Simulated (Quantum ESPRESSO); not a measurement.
Set up this calculation in Quantum ESPRESSO 7.5, as the native input.

```yaml
Task: single point
Functional: PBE
Potentials_or_basis: SSSP 1.3 efficiency PBE
Cutoff: 748 eV
Density_cutoff: 5987 eV
k_mesh: 9 × 9 × 3
Occupations: fermi-dirac, width 0.05 eV
Spin: no spin polarisation
Mixing_beta: 0.5
Most_SCF_iterations: 120
SCF_threshold: 1.2e-09 Ry
```

TaS2:

```xyz
6
Lattice="3.3385 0.0000 0.0000 -1.6693 2.8912 0.0000 0.0000 0.0000 12.5511" Properties=species:S:1:pos:R:3 pbc="T T T"
Ta   -0.0381   -0.0386    9.4344
Ta   -0.0119    0.0218    3.1283
S    -0.0326    1.9339    4.7000
S     1.7215    1.0280   10.9261
S     1.6617    0.9571    7.8508
S    -0.0127    1.8765    1.5797
```

The cell is a database's computed one.

The cell isn't the ideal one: atoms moved at random, drawn with an rms of 0.05 Å.

The input as run:

pw.in

```
&CONTROL
  calculation = 'scf'
  prefix = 'pwscf'
  outdir = './tmp'
  pseudo_dir = './pseudo'
  tprnfor = .true.
  tstress = .true.
  disk_io = 'nowf'
/
&SYSTEM
  ibrav = 0
  nat = 6
  ntyp = 2
  ecutwfc = 55
  ecutrho = 440
  nbnd = 34
  occupations = 'smearing'
  smearing = 'fd'
  degauss = 0.00367493
/
&ELECTRONS
  conv_thr = 1.2d-09
  electron_maxstep = 120
  mixing_beta = 0.5
/
ATOMIC_SPECIES
Ta   180.9479 Ta_pbe_v1.uspp.F.UPF
S     32.0600 s_pbe_v1.4.uspp.F.UPF
CELL_PARAMETERS angstrom
   3.3385202152    0.0000000000    0.0000000000
  -1.6692601076    2.8912433174    0.0000000000
   0.0000000000    0.0000000000   12.5510734900
ATOMIC_POSITIONS crystal
Ta    -0.0180850000   -0.0133620000    0.7516810000
Ta     0.0002040000    0.0075390000    0.2492450000
S      0.3246630000    0.6688720000    0.3744700000
S      0.6934120000    0.3555490000    0.8705340000
S      0.6632620000    0.3310340000    0.6255100000
S      0.3207140000    0.6490430000    0.1258640000
K_POINTS automatic
9 9 3 0 0 0
```

Potentials or basis: SSSP 1.3 efficiency PBE.

Command:

```sh
$ OMP_NUM_THREADS=1 pw.x -in pw.in > pw.out
```

It gave:

The pressure is 1.9 GPa and the largest force is 1.797 eV/Å. The band gap on the k mesh is none (metal or under the smearing width).

Wall time 13 min on 1 thread of Arm Neoverse V1, with other jobs on the host, peak memory 1.1 GiB.
